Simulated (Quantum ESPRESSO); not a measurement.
## ZrPt under changes of volume

One of the cells (18.968 Å³/atom); the others are scaled copies at fixed shape and fractional positions:

```
Pt Zr
1.0
     3.36011    0.00000    0.00000
     0.00000    3.36011    0.00000
     0.00000    0.00000    3.36011
Pt Zr
1 1
Direct
  0.00000 0.00000 0.00000
  0.50000 0.50000 0.50000
```

The cell comes from a database or a generator and needn't be the stable form of this composition.

```yaml
Program: Quantum ESPRESSO 7.5
Functional: PBE
Potentials_or_basis: SSSP 1.3 efficiency PBE
Cutoff: 748 eV
Density_cutoff: 5987 eV
k_mesh: 8 × 8 × 8
Occupations: fermi-dirac, width 0.05 eV
Spin: no spin polarisation
```

```csv
volume (Å³/atom),energy over the lowest point (meV/atom),pressure (GPa)
17.830,33.39,10.8
18.210,12.93,6.5
18.589,2.15,2.6
18.968,0.00,-0.9
19.348,5.57,-3.9
19.727,?,?
20.107,36.77,-9.2
```

Problem. What does the run at 19.727 Å³/atom give?

Solution. Energy over the lowest point 18.06 meV/atom; pressure -6.7 GPa.

Worked out: A Birch-Murnaghan fit of order 3 (a polynomial in V^(-2/3)) to the other rows has its minimum at 18.88 Å³/atom with B0 = V·E''(V) = 166 GPa and B' = 4.5. It gives 18.05 meV/atom at 19.727 Å³/atom, against the run's 18.06, and -dE/dV = -6.6 GPa, against -6.7.

Energies are extrapolated to zero smearing.

Cost: 7 timed runs behind this (PBE single point; inputs of 2 atoms) took 51 to 73 s of wall time each (median 56 s), on one thread of AMD EPYC 7571. Launch command: `OMP_NUM_THREADS=1 pw.x -in pw.in > pw.out`. The hosts were shared with other jobs, which can slow a run.
